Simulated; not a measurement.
Run this with the program's Python interface and show what comes out.

Contents of `ptrh.xyz`:
```text
2
Lattice="1.37026066 0.79112036 4.47624002 -1.37026066 0.79112036 4.47624002 0.0 -1.58224072 4.47624002" Properties=species:S:1:pos:R:3 pbc="T T T"
Rh    0.00000000    0.00000000    6.71436003
Pt    0.00000000    0.00000000    0.00000000
```

Script `kconv.py`:
```python
# -*- coding: utf-8 -*-
'''Convergence of PtRh with the k-point mesh.'''

import warnings

import dft as az
from tabulate import tabulate

FILLING = 'Gaussian'
SIGMA = 0.15
DISPERSION = 'd3bjatm'
CUTOFF = 530

warnings.simplefilter('ignore', az.DeckWarning)

structure = az.Crystal.from_extxyz('ptrh.xyz')

calculation = structure.calculation()
calculation = calculation.occupations(FILLING, width=SIGMA)
calculation = calculation.functional(az.Functional.PBESOL, dispersion=DISPERSION)
calculation = calculation.basis(CUTOFF).scf(lower_state_search='light')

rows = []
for value in [(3, 3, 3), (4, 4, 4), (6, 6, 6), (8, 8, 8), (9, 9, 9), (12, 12, 12)]:
    rep = calculation.kpoints(mesh=value).run(threads=1).report
    rows.append((value, rep['free_energy_ev'] / len(rep['lattice']['sites']), rep['n_iterations'], rep['n_kpoints']))

print(tabulate(rows, headers=['mesh', 'F/atom (eV)', 'iterations', 'k-points'], floatfmt='.4f', tablefmt='simple'))

# the last row is the reference
for row in rows[:-1]:
    shift = 1000 * (row[1] - rows[-1][1])
    print(f'{row[0]}: {shift:+.2f} meV/atom' + ('  (within 1 meV)' if abs(shift) < 1 else ''))
```

Running `python kconv.py` prints:
```text
mesh            F/atom (eV)    iterations    k-points
------------  -------------  ------------  ----------
(3, 3, 3)        -9361.4428             8           6
(4, 4, 4)        -9361.9897             7          13
(6, 6, 6)        -9361.8843             7          32
(8, 8, 8)        -9361.8534             7          65
(9, 9, 9)        -9361.8725             6          85
(12, 12, 12)     -9361.8698             6         189
(3, 3, 3): +427.00 meV/atom
(4, 4, 4): -119.94 meV/atom
(6, 6, 6): -14.50 meV/atom
(8, 8, 8): +16.36 meV/atom
(9, 9, 9): -2.74 meV/atom
```

Reading the output:
- Dispersion corrections can be off by several per cent in the lattices of metals, and by several GPa in the pressure at a fixed cell.
- The free energy holds a sizeable smearing term, which stands for no physical temperature.
- Spin-orbit coupling, which matters for elements this heavy, is left out.
- This cell is a computed structure, which may not be the phase found in nature.
- Shifts are counted from the finest mesh, which is itself no proven limit.
- The whole script took 12 s on 1 thread of Arm Neoverse V2 (shared host), peak memory 0.46 GiB.
